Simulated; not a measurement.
The system is CrSBr.

```
CELL_PARAMETERS angstrom
3.54046 0.00000 0.00000
0.00000 4.75547 0.00000
0.00000 0.00000 8.39404
ATOMIC_POSITIONS crystal
Br 0.50000 0.50000 0.33404
Br 0.00000 0.00000 0.66596
Cr 0.00000 0.50000 0.12126
Cr 0.50000 0.00000 0.87874
S 0.00000 0.00000 0.07050
S 0.50000 0.50000 0.92950
```

The cell is a database's computed one.

* Program: an electronic-structure code
* Task: single point
* Functional: PBEsol
* Potentials or basis: built-in PAW
* Cutoff: 420 eV (not typed: the program's choice for these potentials)
* k mesh: 8 × 6 × 3
* Occupations: fermi-dirac, width 0.05 eV
* Spin: collinear spin, ferromagnetic start
* Starting moments: [0.0, 0.0, 3.0, 3.0, 0.0, 0.0] μB

On this cell: pressure -2.9 GPa; largest force 0.342 eV/Å; net moment 6.00 μB per cell; site moments Br +0.01; Cr +2.71; S -0.10 μB; band gap on the k mesh 0.30 eV, direct.

The same run follows on a disturbed copy (atoms moved at random, drawn with an rms of 0.05 Å):

```
CELL_PARAMETERS angstrom
3.54046 0.00000 0.00000
0.00000 4.75547 0.00000
0.00000 0.00000 8.39404
ATOMIC_POSITIONS crystal
Br 0.50820 0.50590 0.33867
Br 0.00388 0.99245 0.66283
Cr 0.99330 0.49263 0.12953
Cr 0.48128 0.98669 0.87559
S 0.99006 0.98947 0.07144
S 0.50438 0.49998 0.93169
```

**Question.** What changes?

**Answer.** The energy moves by +14.7 meV/atom; pressure -3.4 GPa; largest force 0.800 eV/Å; net moment 6.00 μB per cell; site moments Br +0.01; Cr +2.72, +2.69; S -0.11 μB; band gap on the k mesh 0.26 eV, direct.

Forces in eV/Å, atoms in the order of the input:
```
Br  -0.218 -0.079 -0.116
Br  -0.253 -0.018  0.272
Cr   0.338  0.060 -0.723
Cr   0.426  0.283  0.503
S   -0.039  0.217 -0.426
S   -0.254 -0.462  0.490
```

Stress tensor (GPa, compression positive):
```
-3.37  0.00  0.17
 0.00 -3.40  0.03
 0.17  0.03 -3.34
```

Caveats: odd divisions of the mesh miss points on the zone boundary, where band edges often lie, so the gap on the mesh can be too wide; only a ferromagnetic start was run, and an antiferromagnetic order may lie lower in energy; the PAW data sets come from PBE, with cores solved anew for the run's functional, which leaves a small shift of forces and pressure.

A k mesh can miss the band edges.

Of two timed runs behind this (PBEsol single point; inputs of 6 atoms), the shorter took 43 s of wall time and the longer 2.6 min, on one thread of Intel Xeon at 2.3 GHz. Launch command: `dft run input.yaml --threads 1 --pin off --max-ram 3584MiB --backend cpu --events-out ev --progress --plain --runs-dir out`. The hosts were shared, so the times are rough. The program was a development build.
